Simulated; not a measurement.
Crystal: TlBi2.

```xyz
3
Lattice="5.7087 0.0000 0.0000 -2.8543 4.9438 0.0000 0.0000 0.0000 3.3938" Properties=species:S:1:pos:R:3 pbc="T T T"
Bi    0.0000    3.2959    1.6969
Bi    2.8543    1.6479    1.6969
Tl    0.0000    0.0000    0.0000
```

The cell is a database's computed one.

Base run:

| Quantity | Value |
| --- | --- |
| Program | unnamed code |
| Functional | revPBE |
| Potentials or basis | built-in PAW |
| Cutoff | 420 eV (not typed: the program's choice for these potentials) |
| k mesh | 6 × 6 × 8 |
| Occupations | fermi-dirac, width 0.05 eV |
| Spin | no spin polarisation |

Its results: band gap on the k mesh none (metal or under the smearing width); pressure 1.9 GPa.

Q: The run is repeated on the same cell with these changes: functional from revPBE to RPBE. What comes out?

A: Band gap on the k mesh none (metal or under the smearing width); pressure 2.3 GPa.

Caveats: spin-orbit coupling is left out, which moves the levels of the heavy elements; the PAW data sets come from PBE, with cores solved anew for the run's functional, which leaves a small shift of forces and pressure.

Wall times with 3 atoms in the input: RPBE band structure, 15 s; revPBE band structure, 20 s. They ran on one thread of Intel Xeon at 2.3 GHz. Each time covers all that its run computed. The hosts were shared with other jobs. The program was a development build.
